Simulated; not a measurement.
**ScHg: do energies and stresses tell the same story?**

Theory: DFT r2SCAN, scalar-relativistic, plane waves, PAW.

Settings: cutoff 500 eV, Γ-centred mesh 12×12×12 on the computed 2-atom cell, Gaussian smearing of 0.10 eV; no spin polarisation.

Relaxed cell: Pm-3m, a = 3.499 Å, b = 3.499 Å, c = 3.499 Å, α = 90.00°, β = 90.00°, γ = 90.00°, 2 atoms in the primitive cell. Whether it is the stable form of this composition wasn't checked.

Energies at zero smearing and pressures from the stress tensor, at volumes with shape and atoms relaxed:
| V (Å³/atom) | E − E(first) (meV/atom) | P (GPa) |
| --- | --- | --- |
| 20.128 | 0.00 | 6.13 |
| 20.771 | -17.72 | 2.80 |
| 21.413 | -23.06 | -0.03 |
| 22.055 | -17.90 | -2.43 |
| 22.698 | -3.91 | -4.44 |

Task: Check P = −dE/dV between neighbouring volumes, and get the bulk modulus from the pressures alone.

Result: With 1 eV/Å³ = 160.2 GPa:
| middle V (Å³/atom) | −ΔE/ΔV (GPa) | mean P (GPa) |
| --- | --- | --- |
| 20.449 | 4.419 | 4.465 |
| 21.092 | 1.333 | 1.382 |
| 21.734 | -1.287 | -1.230 |
| 22.376 | -3.490 | -3.433 |

The two differ by 0.06 GPa at most. The mean of two end pressures misses the average over a step by about ΔV² P″/12, up to 0.04 GPa here; with that taken off 0.03 GPa remains. The stress is the derivative of the free energy, not of the energy at zero smearing, and with free energies 0.00 GPa remains. Around V = 21.413 Å³/atom, the two neighbours give B = −V ΔP/ΔV = 21.413 × 5.22 / 1.285 = 87.1 GPa, against B0 = 87.1 GPa from the Birch–Murnaghan fit of the energies.

Spin–orbit coupling is left out, which can shift energies with elements as heavy as these.

Wall times with 2 atoms in the input, where recorded: r2SCAN single point (5 runs), 8.9 to 32 s each; r2SCAN cell relaxation, 38 s. They ran on one thread of Arm Neoverse V1. Launch command: `dft run input.yaml --threads 1 --pin off --max-ram 2560MiB --backend cpu --events-out ev --progress --plain --runs-dir out`. Each time covers all that its run computed. The hosts were shared, so the times are rough. The program was a development build.
